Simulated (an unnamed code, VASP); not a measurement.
## Two plane-wave programs on CsI

```
Cs I
1.0
     0.00000    3.90508    3.90508
     3.90508    0.00000    3.90508
     3.90508    3.90508    0.00000
Cs I
1 1
Cartesian
  0.0000 0.0000 0.0000
  3.9051 3.9051 3.9051
```

The cell comes from a database or a generator and needn't be the stable form of this composition.

Alike in both runs: task single point; functional LDA; k mesh 4 × 4 × 4; occupations gaussian, width 0.1 eV; no spin polarisation.

```csv
,VASP,unnamed code
version,VASP 6.6.1,unnamed code
potentials or method,"VASP PAW LDA potentials, release 64 (Cs_sv, I)","scalar-relativistic, plane waves, PAW"
plane-wave cutoff (eV),520,420
valence electrons in the cell,16,26
```

The unnamed code gave:

| Quantity | Value |
| --- | --- |
| gap on the k mesh at the Fermi level (eV) | 3.54 |
| least direct gap on the mesh (eV) | 3.54 |
| pressure (GPa) | -1.3 |

Question: What did VASP give for the same quantities?

Answer: gap on the k mesh at the Fermi level (eV): 3.54; least direct gap on the mesh (eV): 3.54; pressure (GPa): -1.2.

The two sets of potentials don't hold the same shells in valence.

Caveats: spin-orbit coupling is left out, which moves the levels of the heavy elements. As with any semilocal functional, this LDA gap is likely too small.
